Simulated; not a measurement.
The system is MoP.

```
Mo P
1.0
     3.22300    0.00000    0.00000
    -1.61150    2.79120    0.00000
     0.00000    0.00000    3.19100
Mo P
1 1
Direct
  0.00000 0.00000 0.00000
  0.33333 0.66667 0.50000
```

Base run:

```yaml
Program: an electronic-structure code
Functional: r2SCAN
Potentials_or_basis: all-electron LAPW, scalar-relativistic
Cutoff: 254 eV (chosen from the basis error)
Basis_error_allowed: 0.001 eV/atom
k_mesh: 10 × 10 × 8
Occupations: fermi-dirac, width 0.05 eV
Spin: no spin polarisation
```

Its results: pressure 0.7 GPa.

After a change of settings the same cell gave: pressure 5.5 GPa. Which change was it?
A. functional from r2SCAN to RPBE
B. functional from r2SCAN to PBE; occupations from fermi-dirac, width 0.05 eV to gaussian, width 0.027 eV
C. functional from r2SCAN to PBE; hubbard terms from none to Mo d U = 2 eV
D. functional from r2SCAN to PBE

A.

Timing: 12 timed runs behind this (inputs of 2 atoms) needed 21 to 42 s of wall time each (median 26 s), on one thread of various Arm Neoverse and Intel Xeon processors. The hosts were shared with other jobs. The program was a development build.
